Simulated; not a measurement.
# PrBi (P4/mmm): reference runs

Reference runs on PrBi: the cell as given and a disturbed copy.

Everything below comes from runs of the program. Logs are shortened: lines on timing, memory, paths and dates and some standing lists are left out, and cuts for length are marked.

### Step 1. The structure

It takes space group P4/mmm (No. 123, tetragonal). Conventional cell: a = 4.278 Å, b = 4.278 Å, c = 3.479 Å, α = 90.00°, β = 90.00°, γ = 90.00°. Bi (site symmetry 4/mmm) is surrounded by 2 Bi at 3.48 Å and 8 Pr at 3.49 Å. Pr (site symmetry 4/mmm) has 2 Pr at 3.48 Å and 8 Bi at 3.49 Å as nearest neighbours.

Measurements of this composition are mostly on another form, of space group No. 225.

### Step 2. Single point, PBE, collinear spin, ferromagnetic start

The input, input.yaml:

```yaml
crystal:
  lattice:
    - [4.277754, 0.0, 0.0]
    - [0.0, 4.277754, 0.0]
    - [0.0, 0.0, 3.479019]
  atoms:
    - { symbol: Bi, position: [0.0, 0.0, 0.0] }
    - { symbol: Pr, position: [0.5, 0.5, 0.5], spin: 2.0 }
hamiltonian:
  xc: pbe
  pseudopotentials: { kind: paw }
magnetization:
  spin_polarized: true
kpoints:
  mp_grid: { grid: [6, 6, 8] }
scf:
  occupations: { method: fermi_dirac, width: 0.05 }
output:
  forces: true
  stress: true
  eigenvalues: true
```

Potentials or basis: built-in PAW.

The run is started by

```console
$ dft run input.yaml --threads 2 --pin off --max-ram 5120MiB --backend cpu --events-out ev --progress --plain --runs-dir out
```

The log of the run:

```text
Warning: where this run starts from atoms, the 4f shell of Pr (site 1, from 0) starts with a moment of 2.02 μB, by Hund's first rule and in the place of the 2.00 μB that the deck gives it, the electrons of either spin spread evenly over its orbitals. The first iterations hold it so, then one of them chooses the order of the orbitals in the run's own bands; that SCF has its whole band count from the start. To start from spheres of the given moment, with no order chosen, type scf.initial_density.shell_occupations: []
Warning: RAYON_NUM_THREADS=2 ignored (pool sized by the plan → 2); use --threads N
band count auto-derived: 23 (N_el = 28.0; filled up to band 14; 19 by the electrons, moments and atoms)
Engine: dft, x86_64-unknown-linux-gnu
Pseudopotentials: kind: paw
Pseudopotential: Bi, paw, valence charge 15, recommended cutoff 420 eV (normal), Bi.paw
Pseudopotential: Pr, paw, valence charge 13, recommended cutoff 420 eV (normal), Pr.paw
Functional definition: PBE
  parameter kappa = 0.804
  parameter beta = 0.06672455060314922
  exchange = pbe_x(kappa = kappa, mu = beta*pi^2/3)
  correlation = pbe_c(beta = beta)
Crystal: 2 atoms, lattice volume = 63.663 Å³
Basis set: ecut = 420 eV, 1259 PW (Γ), exchange–correlation on 60×60×48 points (8 copies of the dense FFT grid, shifted against one another)
Bands: 23, of which v1, the nominal top of the filled ones, is band 14 counted from 1 (13 counted from 0)
Symmetry: 16 space group operations
Space group: P4/mmm (ITA 123), of the structure as read, at distance tolerance 4.0e-5 Å
Magnetic group: BNS 123.339 (UNI 999), of the structure as read, at distance tolerance 4.0e-5 Å
k-points: 50 of 288
Non-local potential: Bi, projectors of the file, l = 0: 2, l = 1: 2, l = 2: 2, l = 3: 2
Non-local potential: Pr, projectors of the file, l = 0: 3, l = 1: 2, l = 2: 2, l = 3: 3
PAW form: soft (Blöchl's): semilocal exchange-correlation on the pseudo side does not see the compensation charge
PAW one-centre angular grid: Bi, 590 points (default); XC on 64 Gauss nodes
PAW one-centre angular grid: Pr, 590 points (default); XC on 64 Gauss nodes
Initial density: superposition of atomic densities (chi_scale 0.1, normalization cell, long waves kept (reshape's long-wave potential 0.00 eV rms))
Initial wavefunctions: pseudopotential atomic-orbital guess
Functional: x = pbe(κ = 0.804, μ = 0.2195149727645171), c = pbe(β = 0.06672455060314922)
SCF iter   1: F=—  HF=-19339.504172 eV  |F-HF|=—  |Δ(HF+E_count)|=         —  Δρ=4.13e-2 (↑4.13e-2 ↓3.41e-2)  dr2=5.45e0  dr2_m=4.59e-1  M=2.137 μB ∫|m|=2.265 μB  β_m=0.30  ethr=3.10e-3  ⟨swp⟩=5.5  Hψ=9029  notcnv=0  defer=2
preconditioner: auto → Kerker (q_TF=auto, 2.379 Å⁻¹)  [metal: Δε(μ)=0.040 eV  Ē_g=13.201 eV  σ=0.050 eV  W_gap=0.19  n_scr=18 (ndim 8)  ℏωp=23.7 eV  f_vac=0.000  D(μ)=4.84/eV (n_scr^D=48)]
spin=Collinear: Kerker preconditioning applied to the charge; magnetization (m = ρ↑ − ρ↓) channel mixes plain (no charge-response kernel on spin).
SCF iter   2: F=—  HF=-19335.769729 eV  |F-HF|=—  |Δ(HF+E_count)|=    3.73e0  Δρ=2.87e-2 (↑2.87e-2 ↓2.38e-2)  dr2=2.73e0  dr2_m=2.20e-1  M=2.091 μB ∫|m|=2.244 μB  β_m=0.61  ethr=3.10e-3  ⟨swp⟩=2.8  Hψ=4718  notcnv=0  defer=40
SCF iter   3: F=—  HF=-19332.662357 eV  |F-HF|=—  |Δ(HF+E_count)|=    3.11e0  Δρ=8.15e-3 (↑8.15e-3 ↓4.06e-3)  dr2=6.63e-2  dr2_m=1.48e-2  M=2.319 μB ∫|m|=2.432 μB  β_m=0.63  ethr=3.10e-3  ⟨swp⟩=3.2  Hψ=5510  notcnv=0  defer=29
SCF iter   4: F=—  HF=-19332.479418 eV  |F-HF|=—  |Δ(HF+E_count)|=   1.83e-1  Δρ=4.11e-3 (↑4.11e-3 ↓3.63e-3)  dr2=1.34e-2  dr2_m=5.55e-3  M=2.440 μB ∫|m|=2.547 μB  β_m=0.82  ethr=2.37e-4  ⟨swp⟩=2.7  Hψ=5097  notcnv=0  defer=89
SCF iter   5: F=—  HF=-19332.450493 eV  |F-HF|=—  |Δ(HF+E_count)|=   2.89e-2  Δρ=2.11e-3 (↑2.05e-3 ↓2.11e-3)  dr2=3.72e-3  dr2_m=1.79e-3  M=2.599 μB ∫|m|=2.711 μB  β_m=0.91  ethr=4.80e-5  ⟨swp⟩=2.2  Hψ=4562  notcnv=0  defer=90
SCF iter   6: F=—  HF=-19332.448791 eV  |F-HF|=—  |Δ(HF+E_count)|=         —  Δρ=1.92e-2 (↑1.92e-2 ↓5.47e-4)  dr2=3.77e-2  dr2_m=5.41e-2  M=2.679 μB ∫|m|=2.820 μB  β_m=0.91  ethr=1.33e-5  ⟨swp⟩=2.6  Hψ=4955  notcnv=0  defer=90
Mixer restart at iter 6: flushing history
SCF iter   7: F=—  HF=-19332.646914 eV  |F-HF|=—  |Δ(HF+E_count)|=         —  Δρ=5.81e-3 (↑5.81e-3 ↓5.37e-4)  dr2=1.83e-2  dr2_m=4.69e-3  M=2.704 μB ∫|m|=2.854 μB  β_m=0.91  ethr=1.33e-5  ⟨swp⟩=2.8  Hψ=4828  notcnv=0  defer=90
Mixer restart at iter 7: flushing history
[... 24 lines left out ...]
SCF iter   7: F=—  HF=-19332.690739 eV  |F-HF|=—  |Δ(HF+E_count)|=         —  Δρ=8.25e-3 (↑8.25e-3 ↓5.64e-4)  dr2=4.16e-2  dr2_m=9.28e-3  M=2.730 μB ∫|m|=2.859 μB  β_m=0.91  ethr=1.33e-5  ⟨swp⟩=2.9  Hψ=10145  notcnv=0  defer=189
Mixer restart at iter 7: flushing history
SCF iter   8: F=—  HF=-19332.687016 eV  |F-HF|=—  |Δ(HF+E_count)|=         —  Δρ=3.72e-3 (↑3.72e-3 ↓6.56e-4)  dr2=8.15e-3  dr2_m=2.16e-3  M=2.709 μB ∫|m|=2.826 μB  β_m=0.91  ethr=1.33e-5  ⟨swp⟩=3.8  Hψ=13155  notcnv=0  defer=219
Mixer restart at iter 8: flushing history
SCF iter   9: F=—  HF=-19332.693658 eV  |F-HF|=—  |Δ(HF+E_count)|=   6.64e-3  Δρ=1.03e-3 (↑1.03e-3 ↓3.93e-4)  dr2=8.51e-4  dr2_m=1.59e-4  M=2.708 μB ∫|m|=2.828 μB  β_m=0.78  ethr=1.33e-5  ⟨swp⟩=3.0  Hψ=11090  notcnv=0  defer=229
SCF iter  10: F=—  HF=-19332.691173 eV  |F-HF|=—  |Δ(HF+E_count)|=   2.49e-3  Δρ=9.51e-4 (↑9.51e-4 ↓1.21e-4)  dr2=6.47e-4  dr2_m=1.23e-4  M=2.701 μB ∫|m|=2.819 μB  β_m=0.89  ethr=3.04e-6  ⟨swp⟩=2.1  Hψ=9558  notcnv=0  defer=232
SCF iter  11: F=—  HF=-19332.692718 eV  |F-HF|=—  |Δ(HF+E_count)|=   1.54e-3  Δρ=4.24e-4 (↑4.24e-4 ↓9.05e-5)  dr2=2.09e-4  dr2_m=2.00e-5  M=2.692 μB ∫|m|=2.809 μB  β_m=0.94  ethr=2.31e-6  ⟨swp⟩=2.0  Hψ=9212  notcnv=0  defer=232
SCF iter  12: F=—  HF=-19332.692799 eV  |F-HF|=—  |Δ(HF+E_count)|=   8.11e-5  Δρ=1.23e-4 (↑1.23e-4 ↓3.17e-5)  dr2=1.34e-5  dr2_m=1.93e-6  M=2.691 μB ∫|m|=2.808 μB  β_m=0.97  ethr=7.45e-7  ⟨swp⟩=2.0  Hψ=9037  notcnv=0  defer=232
SCF iter  13: F=—  HF=-19332.692819 eV  |F-HF|=—  |Δ(HF+E_count)|=   2.03e-5  Δρ=4.94e-5 (↑4.94e-5 ↓7.41e-6)  dr2=3.92e-7  dr2_m=3.53e-7  M=2.689 μB ∫|m|=2.806 μB  β_m=0.99  ethr=4.80e-8  ⟨swp⟩=2.0  Hψ=7903  notcnv=0  defer=232
SCF iter  14: F=—  HF=-19332.692828 eV  |F-HF|=—  |Δ(HF+E_count)|=   9.28e-6  Δρ=4.28e-5 (↑4.28e-5 ↓4.81e-6)  dr2=3.49e-7  dr2_m=2.57e-7  M=2.689 μB ∫|m|=2.805 μB  β_m=0.99  ethr=1.40e-9  ⟨swp⟩=2.0  Hψ=7896  notcnv=0  defer=232
SCF iter  15: F=—  HF=-19332.692839 eV  |F-HF|=—  |Δ(HF+E_count)|=   1.11e-5  Δρ=3.30e-5 (↑3.30e-5 ↓6.44e-6)  dr2=2.60e-7  dr2_m=1.56e-7  M=2.688 μB ∫|m|=2.804 μB  β_m=0.48  ethr=1.25e-9  ⟨swp⟩=2.1  Hψ=7928  notcnv=0  defer=232
SCF iter  16: F=—  HF=-19332.692849 eV  |F-HF|=—  |Δ(HF+E_count)|=   9.95e-6  Δρ=1.93e-5 (↑1.93e-5 ↓4.86e-6)  dr2=6.50e-8  dr2_m=5.75e-8  M=2.688 μB ∫|m|=2.804 μB  β_m=1.00  ethr=9.30e-10  ⟨swp⟩=2.6  Hψ=8613  notcnv=0  defer=232
SCF iter  17: F=—  HF=-19332.692853 eV  |F-HF|=—  |Δ(HF+E_count)|=   3.73e-6  Δρ=1.53e-5 (↑1.53e-5 ↓2.69e-6)  dr2=7.39e-8  dr2_m=3.46e-8  M=2.687 μB ∫|m|=2.804 μB  β_m=1.00  ethr=2.32e-10  ⟨swp⟩=3.2  Hψ=10183  notcnv=0  defer=232
SCF iter  18: F=—  HF=-19332.692854 eV  |F-HF|=—  |Δ(HF+E_count)|=   6.75e-7  Δρ=8.93e-6 (↑8.93e-6 ↓2.51e-6)  dr2=2.12e-8  dr2_m=1.32e-8  M=2.687 μB ∫|m|=2.803 μB  β_m=1.00  ethr=2.32e-10  ⟨swp⟩=2.3  Hψ=8011  notcnv=0  defer=232
SCF iter  19: F=—  HF=-19332.692854 eV  |F-HF|=—  |Δ(HF+E_count)|=   2.74e-7  Δρ=7.34e-6 (↑7.34e-6 ↓1.10e-6)  dr2=1.99e-8  dr2_m=7.97e-9  M=2.687 μB ∫|m|=2.803 μB  β_m=1.00  ethr=7.58e-11  ⟨swp⟩=2.0  Hψ=7889  notcnv=0  defer=232
SCF iter  20: F=-19332.692854 eV  HF=-19332.692854 eV  |F-HF|=6.66e-10  |Δ(HF+E_count)|=   1.80e-7  Δρ=4.52e-6 (↑4.52e-6 ↓7.57e-7)  dr2=8.65e-9  dr2_m=2.97e-9  M=2.687 μB ∫|m|=2.803 μB  ethr=7.10e-11  ⟨swp⟩=5.7  Hψ=20144  notcnv=0
SCF 2 converged in 20 iterations: F = -19332.692854 eV  dr2 = 8.65e-9
SCF converged after 20 iterations
Magnetization: 2.6871 μB (15.3435 up, 12.6565 down)
Absolute magnetization: 2.8053 μB (∫|ρ↑−ρ↓|, with the PAW one-centre terms)
Spin contamination: 0.0392 ħ² per cell (⟨S²⟩ above its minimum at these occupations)
Per-site moments (μB) at R_I (Å): [(-0.05189834068297426, 1.4350953375000002), (2.521430388816168, 1.4350953375000002)]
Free energy (F): -19332.692854 eV
Harris-Foulkes:  -19332.692854 eV  (|F-HF|=6.66e-10)
Internal energy: -19332.652181 eV  (E = F + TS)
E sigma→0 (E₀):  -19332.672518 eV
Entropy (-TS):   -0.040673 eV (-20.337 meV/atom)
Fermi energy:    12.442247 eV
--- Per-component energies (eV) ---
  E_band       = -87.410767
  E_kinetic    = 641.682038
  E_local      = -2011.889722  (includes V_loc(G=0)·N_el)
  E_nonlocal   = 631.010083
  E_hartree    = 665.764635
  E_xc         = -371.693197
  E_vxc        = -385.829389  (∫ρ·V_xc dr)
  E_paw        = -16312.831090  (= ΣΔE_a)
  E_vpaw       = -293.911252  (= ΣTr[D̂ρ^β])
  E_aug_tail   = -0.000447  (compensation charges beyond the density's cutoff)
  E_ewald      = -2574.694481
  E_smearing   = -0.040673  (= −TS)
  E_closure    = 0.000000  (closes the sum)
  Σ components = -19332.692854   (vs F -19332.692854, Δ=0.00e0)
--- Forces (eV/Å), atoms counted from 1 ---
  atom   1  Bi     0.00000000     0.00000000     0.00000000
  atom   2  Pr     0.00000000     0.00000000     0.00000000
  max |Σ_I F_I| component: 0.00e0 eV/Å
--- Stress (GPa, compression-positive) ---
       -0.757615       0.000000      -0.095933
        0.000000      -0.254863       0.000000
       -0.095809       0.000000      -0.152204
  P = ⅓ Tr σ = -0.3882 GPa (-3.882 kbar)
--- Band table (eV; the first three rows and the last of 208) ---
  k-point 0 ↑: bands = ["-23.7766", "-10.0796", "-9.9576", "-9.9556", "-9.9038", "-9.8953", "-5.8020", "-5.7838", "-5.3385", "0.8089", "11.2326", "11.4757", "11.5679", "11.6400", "12.2882", "12.4758", "12.8404", "12.8965", "12.9963", "13.1831", "13.5617", "14.5564", "14.7884"]
  k-point 1 ↑: bands = ["-23.7618", "-10.0565", "-9.9665", "-9.9645", "-9.9029", "-9.8942", "-5.7799", "-5.7622", "-5.5212", "1.0024", "11.4762", "11.5525", "11.6205", "11.6803", "12.1178", "12.4631", "12.7380", "12.8470", "13.0094", "13.1053", "13.4822", "13.5547", "14.8618"]
  k-point 2 ↑: bands = ["-23.7258", "-10.0011", "-9.9879", "-9.9859", "-9.9007", "-9.8918", "-5.9353", "-5.7259", "-5.7055", "1.5232", "10.2311", "11.4191", "11.4973", "11.9789", "12.1537", "12.4138", "12.5640", "12.9190", "13.0579", "13.0674", "13.3218", "14.1748", "15.0434"]
  k-point 103 ↓: bands = ["-22.5312", "-10.0357", "-10.0329", "-9.9389", "-9.9136", "-9.8766", "-5.3107", "-4.8906", "-4.8744", "2.9068", "8.4903", "9.1531", "9.1604", "13.9874", "14.0007", "14.0713", "14.1420", "14.4063", "14.5445", "14.5942", "16.5619", "16.6495", "17.4015"]
```

Run time: 90 s. Hardware: 2 threads of Intel Xeon at 2.50GHz (Skylake/Cascade Lake), shared host; peak memory 0.51 GiB.

Results:

```yaml
Free_energy: -19332.6929 eV
Pressure: -0.4 GPa
Band_gap_on_the_k_mesh: none (metal or under the smearing width)
Net_moment: 2.69 μB per cell
Absolute_moment: 2.81 μB per cell
Site_moments: Bi -0.05; Pr +2.52 μB
```

Caveat: the magnetic or orbital state may not be the lowest; spin-orbit coupling is left out, which moves the levels of the heavy elements; without U or exact exchange the f levels are misplaced, which can close gaps and shift moments and volumes. The state reached can hang on the start; a lower one may exist.

(Continued in part 2 of 2.)
